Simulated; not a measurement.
All numbers below come from an electronic-structure code, DFT, PBE, all-electron PAW with datasets made for the crystal, scalar-relativistic.

Each compound is held at the geometry listed; prototypes and MP cells needn't be known phases (conventional cell, sites, settings):

BaAlGeH: P3m1, a = 4.34 Å, b = 4.34 Å, c = 5.22 Å, α = 90.00°, β = 90.00°, γ = 120.00°; Ba 1a (0.000 0.000 0.000), Al 1c (0.667 0.333 0.539), Ge 1b (0.333 0.667 0.455), H 1c (0.667 0.333 0.870); COD 4302558, measured; 6×6×5 k mesh, smearing 0.03 eV, no spin
SrGaSnH: P3m1, a = 4.48 Å, b = 4.48 Å, c = 5.19 Å, α = 90.00°, β = 90.00°, γ = 120.00°; Sr 1a (0.000 0.000 0.000), Ga 1c (0.667 0.333 0.601), Sn 1b (0.333 0.667 0.452), H 1c (0.667 0.333 0.937); COD 4124022, reported; 8×8×6 k mesh, smearing 0.03 eV, no spin
RbCaH3: Pm-3m, a = 4.55 Å, b = 4.55 Å, c = 4.55 Å, α = 90.00°, β = 90.00°, γ = 90.00°; Rb 1a (0.000 0.000 0.000), Ca 1b (0.500 0.500 0.500), H 3c (0.000 0.500 0.500); COD 1538967, reported; 5×5×5 k mesh, smearing 0.02 eV, no spin
BaGaSnH: P3m1, a = 4.59 Å, b = 4.59 Å, c = 5.43 Å, α = 90.00°, β = 90.00°, γ = 120.00°; Ba 1b (0.333 0.667 0.000), Ga 1a (0.000 0.000 0.588), Sn 1c (0.667 0.333 0.459), H 1a (0.000 0.000 0.909); COD 4124025, reported; 6×6×5 k mesh, smearing 0.02 eV, no spin
SrGaSiH: P3m1, a = 4.19 Å, b = 4.19 Å, c = 5.00 Å, α = 90.00°, β = 90.00°, γ = 120.00°; Sr 1a (0.000 0.000 0.000), Ga 1c (0.667 0.333 0.549), Si 1b (0.333 0.667 0.444), H 1c (0.667 0.333 0.903); COD 4124020, reported; 7×7×5 k mesh, smearing 0.02 eV, no spin

Small gradients in metals are mesh-sensitive.

No spin–orbit coupling, which matters for the heavy atoms here.

The table gives Vzz at H.

| compound | Vzz | site symmetry |
| --- | --- | --- |
| BaAlGeH (P3m1) | ? | 3m. |
| SrGaSnH (P3m1) | 0.38×10²¹ V/m² | 3m. |
| RbCaH3 (Pm-3m) | 0.39×10²¹ V/m² | 4/mm.m |
| BaGaSnH (P3m1) | 0.39×10²¹ V/m² | 3m. |
| SrGaSiH (P3m1) | ? | 3m. |

Problem. Fill in "Vzz" for the row "SrGaSiH (P3m1)".

Solution. 0.28×10²¹ V/m².

Problem. Fill in "Vzz" for the row "BaAlGeH (P3m1)".

Solution. 0.48×10²¹ V/m².

Time and hardware: 5 timed runs behind this (inputs of 4 to 5 atoms) took 5.6 to 72 s of wall time each (median 52 s), on 1 to 2 threads (processor not recorded). The program was a development build.
